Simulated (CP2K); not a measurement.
Runs of CP2K 2026.2 on RuN. The structure is cubic, space group F-43m (No. 216). Conventional cell: a = 4.564 Å, b = 4.564 Å, c = 4.564 Å, α = 90.00°, β = 90.00°, γ = 90.00°. Ru (site symmetry -43m) is surrounded by 4 N at 1.98 Å. N (site symmetry -43m) has 4 Ru at 1.98 Å as nearest neighbours. The cell comes from a database or a generator and needn't be the stable form of this composition.

```csv
level,potentials or basis,U,cell,k mesh,smearing,EPS_DEFAULT,NGRIDS,PLUS_U_METHOD,gap on the mesh (eV),pressure (GPa)
PBEsol,"POTENTIAL_UZH Ru GTH-PBE-q16, N GTH-PBE-q5; TZVP-MOLOPT-PBE-GTH basis",-,as given,10 × 10 × 10,gaussian 0.05 eV,1.0E-10,5,-,none,-7.8
PBE,"POTENTIAL_UZH Ru GTH-PBE-q16, N GTH-PBE-q5; TZVP-MOLOPT-PBE-GTH basis",-,as given,10 × 10 × 10,gaussian 0.05 eV,1.0E-10,5,-,none,-0.1
LDA+U,"GTH_POTENTIALS Ru GTH-PADE-q16, N GTH-PADE-q5; DZVP-MOLOPT-SR-GTH basis",Ru d U = 2.0 eV,as given,8 × 8 × 8,fermi-dirac 0.05 eV,1.0E-9,5,MULLIKEN,none,-
LDA,"GTH_POTENTIALS Ru GTH-PADE-q16, N GTH-PADE-q5; DZVP-MOLOPT-SR-GTH basis",-,as given,8 × 8 × 8,fermi-dirac 0.05 eV,1.0E-9,5,-,none,(a)
PBEsol,"POTENTIAL_UZH Ru GTH-PBE-q16, N GTH-PBE-q5; TZVP-MOLOPT-PBE-GTH basis",-,the cell as VASP's run set it,10 × 10 × 10,gaussian 0.05 eV,1.0E-10,4,-,none,-7.8
```

Alike in all rows: task single point; no spin polarisation.

Problem. Estimate the missing entries.

Solution. (a) -18.4.

Caveats: the basis of atomic orbitals isn't converged, which shifts pressures, moduli and gaps; the potentials were made for another functional, which shifts forces and pressure (some runs); this program's U acts on Mulliken populations of all basis functions of the shell, so it isn't the U of plane-wave codes (some runs); energies scatter by some meV and the pressure isn't listed (some runs); the run breaks the cell's symmetry a little (some runs); U without spin polarisation on a metal has little footing (some runs).

A k mesh can miss the band edges, and the runs leave out spin-orbit coupling on Ru.

A gap of «none» marks a metal or a gap under the smearing width.

Wall time of the runs with 2 atoms in the input: LDA single point, 48 s; LDA+U single point, 54 s; PBE single point, 81 s; PBEsol single point (2 runs), 81 to 85 s each. They ran on one thread of Arm Neoverse V2. Launch command: `OMP_NUM_THREADS=1 cp2k.psmp -i run_scf.inp -o run_scf.out`. Each time covers all that its run computed. The hosts were shared with other jobs.
